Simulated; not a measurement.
## Calculated Mg-25 NMR of the central transition for MgB₁₂C₂

Cell: a computed structure from the Materials Project (it need not be an observed phase), atoms as given.

Space group Imma (No. 74); a = 5.6043, b = 9.8069, c = 7.9181 Å.

```
site  Wyckoff  site symmetry       x       y       z
  Mg       4e            mm2  0.0000  0.7500  0.3628
  B3      16j              1  0.2604  0.5850  0.9480
  B4       8h            m..  0.5000  0.9063  0.6814
  B5      16j              1  0.3385  0.4360  0.6605
 B12       8h            m..  0.5000  0.8329  0.4793
   C       8h            m..  0.5000  0.8381  0.8709
```

One atom of each set is listed; the run and its k-mesh use a cell of 30 atoms with edges of 6.90, 6.90, 6.90 Å.

Method: Kohn–Sham DFT, r2SCAN, plane waves and PAW, scalar-relativistic, 500 eV cutoff, Γ-centred 7×7×7 k-points, Fermi–Dirac smearing 0.05 eV.

Mg-25 has I = 5/2 and Q = 199.4 mb (Pyykkö 2018); at 35.2 T its Larmor frequency is ν₀ = 91.8 MHz. Only the quadrupole interaction is simulated: positions count from each site's isotropic chemical shift, and J coupling is left out, as are shift anisotropy and dipolar coupling, which fast spinning averages.

Simulated pattern of one Mg site (fast magic-angle spinning, Gaussian broadening 0.1 kHz):

```csv
offset (kHz),height
-4.741,0
-4.583,1
-4.426,8
-4.269,8
-4.112,9
-3.954,9
-3.797,9
-3.640,16
-3.483,27
-3.325,29
-3.168,31
-3.011,33
-2.854,37
-2.696,43
-2.539,72
-2.382,100
-2.224,74
-2.067,67
-1.910,66
-1.753,69
-1.595,78
-1.438,95
-1.281,72
-1.124,60
-0.966,53
-0.809,48
-0.652,45
-0.495,42
-0.337,39
-0.180,29
-0.023,1
0.135,0
```

Question: Which |C_Q| and η does the pattern imply?

Answer: The pattern spans 4.38 kHz before broadening and its centre of gravity is at -1.89 kHz, which fixes P_Q; the places of the horns and steps fix η. That gives P_Q = 5.37 MHz, |C_Q| = 5.13 MHz and η = 0.53. The sign of C_Q can't be read from the pattern.

Hardware: 1 thread of Intel Xeon Platinum 8259CL CPU @ 2.50GHz (Skylake/Cascade Lake) (x86_64; 32 cores open to the job, memory cap 2.5 GiB, no GPU), a shared host with a load of 0.7 a core. Wall time 4.4 min, CPU time 4.4 min, peak memory 1.8 GiB.
